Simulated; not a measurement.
The system is BeSe.

```xyz
2
Lattice="0.0000 2.5350 2.5350 2.5350 0.0000 2.5350 2.5350 2.5350 0.0000" Properties=species:S:1:pos:R:3 pbc="T T T"
Se    3.8025    3.8025    3.8025
Be    0.0000    0.0000    0.0000
```

```yaml
Program: an electronic-structure code
Task: relaxation of cell and atoms
Functional: RPBE
Dispersion: D3(BJ)
Potentials_or_basis: built-in PAW
Cutoff: "420 eV (not typed: the program's choice for these potentials)"
k_mesh: 9 × 9 × 9
Occupations: fermi-dirac, width 0.05 eV
Spin: no spin polarisation
```

At the start: volume 16.29 Å³/atom.

Task: Where does the relaxation end?

Result: It ends after 5 steps and the volume is 15.02 Å³/atom (-7.8 %); space group F-43m (No. 216, to 0.05 Å).

Step by step:
```csv
step,energy change (eV),largest force (eV/Å),volume (Å³)
1,0.0000,0.0000,32.58
2,-0.0497,0.0000,30.75
3,-0.0544,0.0000,29.94
4,-0.0545,0.0000,30.03
5,-0.0543,0.0000,30.03
```

Final structure:
```xyz
2
Lattice="0.0000 2.4670 2.4670 2.4670 0.0000 2.4670 2.4670 2.4670 0.0000" Properties=species:S:1:pos:R:3 pbc="T T T"
Se    3.7006    3.7006    3.7006
Be    0.0000    0.0000    0.0000
```

Caveat: the plane-wave basis is chosen anew once the cell has moved, so the energies of steps on either side of that aren't comparable; the PAW data sets come from PBE, with cores solved anew for the run's functional, which leaves a small shift of forces and pressure.

The RPBE+D3(BJ) cell relaxation behind this (2 atoms in its input) needed 9.3 s of wall time on 2 threads of Intel Xeon at 2.5 GHz (Skylake/Cascade Lake), with a peak memory of 0.34 GiB. Launch command: `dft run input.yaml --threads 2 --pin off --max-ram 5632MiB --backend cpu --events-out ev --progress --plain --runs-dir out`. The host was shared with other jobs. The program was a development build.
